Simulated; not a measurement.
# Si on a Zr site in ZrO2, calculated

All numbers are calculated (PBE, no spin polarisation, no spin-orbit coupling; PAW set soft_2, 420 eV, k-mesh 2×2×2 shifted by half a step), not measured.

The relaxed host crystal (Kohn–Sham gap 3.65 eV):

```cif
data_structure
_symmetry_space_group_name_H-M 'P 1'
_symmetry_Int_Tables_number 1
_cell_length_a 5.1896
_cell_length_b 5.2421
_cell_length_c 5.3782
_cell_angle_alpha 90.000
_cell_angle_beta 99.680
_cell_angle_gamma 90.000
_cell_volume 144.23
loop_
_atom_site_label
_atom_site_type_symbol
_atom_site_fract_x
_atom_site_fract_y
_atom_site_fract_z
_atom_site_occupancy
Zr1 Zr 0.72423 0.95621 0.78997 1
Zr2 Zr 0.72423 0.54379 0.28997 1
Zr3 Zr 0.27577 0.45621 0.71003 1
Zr4 Zr 0.27577 0.04379 0.21003 1
O1 O 0.06498 0.17365 0.85000 1
O2 O 0.06498 0.32635 0.35000 1
O3 O 0.54902 0.25675 0.02447 1
O4 O 0.45098 0.75675 0.47553 1
O5 O 0.54902 0.24325 0.52447 1
O6 O 0.45098 0.74325 0.97553 1
O7 O 0.93502 0.67365 0.65000 1
O8 O 0.93502 0.82635 0.15000 1
```

Supercell of 24 atoms, rows of the matrix [[-1,0,-1],[1,1,0],[1,-1,0]] times the cell vectors; Si on a Zr site at (0.724, 0.956, 0.790) in fractions of the cell above. Atoms are relaxed at the host's cell. The cell loses 1 of its 8 Zr, so this is a heavily doped crystal.

Nearest atoms to the Si atom: in the perfect crystal O 2.06 Å, O 2.08 Å, O 2.17 Å, O 2.17 Å, O 2.17 Å, O 2.27 Å, O 2.30 Å; relaxed O 1.71 Å, O 1.76 Å, O 1.81 Å, O 1.82 Å, O 1.92 Å, O 2.58 Å, O 2.96 Å.

```tsv
charge	gap of the cell on the mesh (eV)	carriers
0	3.78	none in the bands
```

On this mesh the host's own supercell has a gap of 3.85 eV.

Formation energy of the neutral defect: 4.16 eV, taking atoms from and to the elements' standard states (no corrections for gases), so it belongs to those chemical potentials alone.

Relaxed cell at charge 0:

```
ZrO2 Si_Zr charge 0
1.0
    -4.2974    0.0000   -5.2918
     5.1896    5.2421   -0.0120
     5.1896   -5.2421   -0.0120
Si Zr O
1 7 16
Direct
  0.1897 0.4611 0.5031
  0.2176 0.9513 0.0004
  0.7032 0.4946 0.9372
  0.7353 0.0157 0.4592
  0.2926 0.0144 0.5520
  0.2729 0.5045 0.0641
  0.7846 0.0550 0.0071
  0.7744 0.5451 0.5064
  0.1393 0.6764 0.4955
  0.1251 0.1896 0.9845
  0.6355 0.9937 0.6893
  0.6150 0.5040 0.1850
  0.9455 0.3796 0.1010
  0.9537 0.8755 0.5996
  0.5873 0.3441 0.6428
  0.5503 0.8686 0.1402
  0.4574 0.1124 0.8839
  0.4077 0.5624 0.4026
  0.0783 0.1745 0.3987
  0.0480 0.6338 0.8726
  0.3538 0.4900 0.7660
  0.3780 0.0112 0.3138
  0.8720 0.8154 0.0107
  0.8830 0.3272 0.4844
```

Caveats: semilocal functionals make gaps too small, which shifts levels too; small supercell, so energies and levels can be off by tenths of an eV; only one start was made, so other minima are possible.

Cost: 4 of the runs behind this (inputs of 12 to 24 atoms) took 1.1 to 23 s of wall time each, on 8 threads of Arm Neoverse V2. For example: PBE single point (24 atoms), 1.1 s; PBE cell relaxation (12 atoms), 20 s; PBE relaxation (24 atoms), 23 s. Launch command: `dft run input.yaml --threads 8 --pin off --max-ram 16384MiB --backend cpu --events-out ev --progress --plain --runs-dir out`. The times give a sense of scale, and aren't a controlled comparison. The machines were shared, so the times are rough. The program was a development build.
